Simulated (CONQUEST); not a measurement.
Crystal: TiPbO3.

```xyz
5
Lattice="3.8035 0.0000 0.0000 0.0000 3.8035 0.0000 0.0000 0.0000 3.8035" Properties=species:S:1:pos:R:3 pbc="T T T"
Pb    0.0000    0.0000    0.0000
Ti    1.9017    1.9017    1.9017
O     1.9017    1.9017    0.0000
O     0.0000    1.9017    1.9017
O     1.9017    0.0000    1.9017
```

Measurements of this composition are mostly on another form, of space group No. 99.

The cell isn't the ideal one: volume scaled by 0.88.

| Quantity | Value |
| --- | --- |
| Program | CONQUEST 1.3 |
| Task | relaxation of cell and atoms |
| Functional | AM05 |
| Potentials or basis | PseudoDojo NC PBEsol, DZ, grid cutoff 120 Ha |
| k mesh | 5 × 5 × 5 |
| Occupations | fermi-dirac, width 0.05 eV |
| Spin | no spin polarisation |

At the start: volume 11.00 Å³/atom.

Problem. Where does the relaxation end?

Solution. Over 4 steps the energy falls by 71.3 meV/atom and the volume is 12.10 Å³/atom (+10.0 %); space group Pm-3m (No. 221, to 0.05 Å).

Step by step:
| step | energy change (eV) | largest force (eV/Å) | volume (Å³) |
| --- | --- | --- | --- |
| 1 | 0.0000 | 0.0000 | 55.02 |
| 2 | -0.3557 | 0.0000 | 60.78 |
| 3 | -0.3563 | 0.0000 | 60.52 |
| 4 | -0.3563 | 0.0000 | 60.51 |

Final structure:
```
CELL_PARAMETERS angstrom
3.92592 0.00000 0.00000
0.00000 3.92592 0.00000
0.00000 0.00000 3.92592
ATOMIC_POSITIONS crystal
Pb 0.00000 0.00000 0.00000
Ti 0.50000 0.50000 0.50000
O 0.50000 0.50000 0.00000
O 0.00000 0.50000 0.50000
O 0.50000 0.00000 0.50000
```

Caveat: the potentials were made for another functional, which shifts forces and pressure; the atomic basis is small; only the three edges of the box relax, its angles stay right; the basis of atomic orbitals isn't converged, which shifts pressures, moduli and gaps.

Run time: the AM05 cell relaxation behind this needed 4.7 min on one thread of Intel Xeon Platinum 8375C (Ice Lake). Launch command: `OMP_NUM_THREADS=1 Conquest`. The host was shared with other jobs, which can slow a run.
